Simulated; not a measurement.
## Ti3Nb: the effect of functional

Ti3Nb:

```xyz
4
Lattice="4.1334 0.0000 0.0000 0.0000 4.1334 0.0000 0.0000 0.0000 4.1334" Properties=species:S:1:pos:R:3 pbc="T T T"
Nb    0.0000    0.0000    0.0000
Ti    2.0667    2.0667    0.0000
Ti    2.0667    0.0000    2.0667
Ti    0.0000    2.0667    2.0667
```

The cell comes from a database or a generator and needn't be the stable form of this composition.

Alike in all runs:

* Program: an electronic-structure code
* Task: band structure
* Potentials or basis: all-electron LAPW, scalar-relativistic
* Cutoff: 200 eV (chosen from the basis error)
* Basis error allowed: 0.002 eV/atom
* k mesh: 7 × 7 × 7
* Occupations: fermi-dirac, width 0.05 eV
* Spin: no spin polarisation

```tsv
functional	pressure (GPa)
PBEsol	-5.0
LDA	-9.2
r2SCAN	?
```

Problem. What does the run with functional r2SCAN give?

Solution. Pressure -0.6 GPa.

Run times: 3 timed runs behind this (inputs of 4 atoms) took 10 to 16 s of wall time each, on 2 threads of Intel Xeon Platinum 8488C (Sapphire Rapids). The hosts were shared with other jobs. The program was a development build.
